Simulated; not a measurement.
Runs of the program on Rh. It takes space group Fm-3m (No. 225, cubic). The conventional cell has a = 3.796 Å, b = 3.796 Å, c = 3.796 Å, α = 90.00°, β = 90.00°, γ = 90.00°. Rh (site symmetry m-3m) is surrounded by 12 Rh at 2.68 Å.

```tsv
task	level	potentials or basis	spin	cell	k mesh	cutoff (eV)	pressure (GPa)
band structure	r2SCAN	all-electron LAPW, scalar-relativistic	off	as given	12 × 12 × 12	278	0.9
band structure	BLYP	all-electron LAPW, scalar-relativistic	off	as given	12 × 12 × 12	278	21.3
band structure	LDA	all-electron LAPW, relativistic spinors	SOC, no magnetisation	as given	9 × 9 × 9	278	(a)
relaxation of cell and atoms	revPBE+D4	all-electron LAPW, scalar-relativistic	off	relaxed	12 × 12 × 12	-	0.0
band structure	PBEsol	all-electron LAPW, relativistic spinors	SOC, no magnetisation	as given	9 × 9 × 9	278	-3.3
```

Alike in all rows: smearing fermi-dirac 0.05 eV; basis error allowed 0.001 eV/atom.

Q: Fill in the values left out.

A: (a) -9.4.

Caveats: the k mesh is thin for a metal, which can move the energy by tens of meV per atom (some runs); so large a pressure means that the cell lies far from this level's equilibrium, or that cutoff or potentials fall short (some runs).

Runs at the PBE level aren't shown here.

Wall times: BLYP band structure, 8.3 s; r2SCAN band structure, 8.7 s; revPBE+D4 cell relaxation, 20 s; PBEsol band structure with spin-orbit coupling, 43 s; LDA band structure with spin-orbit coupling, 47 s. They ran on one thread of Arm Neoverse V1 or Arm Neoverse V2. Each time covers all that its run computed. The hosts were shared with other jobs. The program was a development build.
